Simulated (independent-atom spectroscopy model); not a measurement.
# LaWN₃: ion backscattering

Material: LaWN₃, density 9.321 g/cm³ (from a DFT-relaxed cell). Calculated for a thin film: kinematic factor at the mean atomic weight, Rutherford cross section in the laboratory frame with L'Ecuyer screening, area = atoms × cross section. Energy loss, isotope splitting and nuclear resonances are left out, resolution is ideal, and atoms about as light as the ion give no peak.

Conditions: 0.1 MeV ¹H ions, scattering angle 120°.

```
energy (keV)  assignment  relative intensity  kinematic factor  cross section (b/sr)
        80.6           N                 3.1            0.8056                  11.1
        97.8          La                62.5            0.9785                   667
        98.4           W               100.0            0.9837                  1070
```
